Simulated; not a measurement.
## Li$_{2}$CN$_{2}$: the gap against volume

Li$_{2}$CN$_{2}$, I4/mmm, a = 3.656 Å, c = 8.704 Å. The structure is a COD entry; whether it is the stable form wasn't checked. The program: r2SCAN, PAW, 500 eV, Γ-centred 10×10×10 mesh on 5 atoms, Gaussian smearing 0.02 eV; no spin polarisation. Shape and atoms are relaxed at each volume; x = ln(V/V0) with V0 = 11.636 Å³/atom. The gap is read at the mesh points alone.

```
      x gap y (eV)
-0.0619           ?
-0.0305       4.103
 0.0000       4.060
 0.0296       4.020
 0.0583       3.981
```

Fit a straight line to the other rows, give the volume deformation potential of the gap and its pressure coefficient, and predict the missing gap. B0 = 48.3 GPa.

Means x = 0.01435, y = 4.0410; Σ(Δx)² = 0.004382, ΣΔxΔy = -0.006011; the slope is their ratio. y = 4.0607 − 1.3718 x. The slope is the deformation potential a = dE_g/d ln V = -1.37 eV, and dE_g/dP = −a/B0 = 28.4 meV/GPa. At x = -0.0619 the fit asked for gives 4.146 eV. The run gave 4.155 eV, so the fit is 0.009 eV too low, 5.2 % of the span of the series, against an rms of 0.0004 eV on the fitted rows. The row lies outside the fitted range. With a term in x² added, a fit to the same known rows predicts 4.148 eV, which recovers part of the miss; the known rows don't hold the rest.

Semilocal functionals give gaps under the measured ones; changes of the gap mostly carry over better.

Wall-clock times with 5 atoms in the input, where recorded: r2SCAN fixed-volume relaxation (4 runs), 29 to 33 s each; r2SCAN cell relaxation, 43 s. They ran on one thread (processor not recorded). Launch command: `dft run input.yaml --threads 1 --pin off --max-ram 2560MiB --backend cpu --events-out ev --progress --plain --runs-dir out`. This isn't a like-for-like benchmark. The program was a development build.
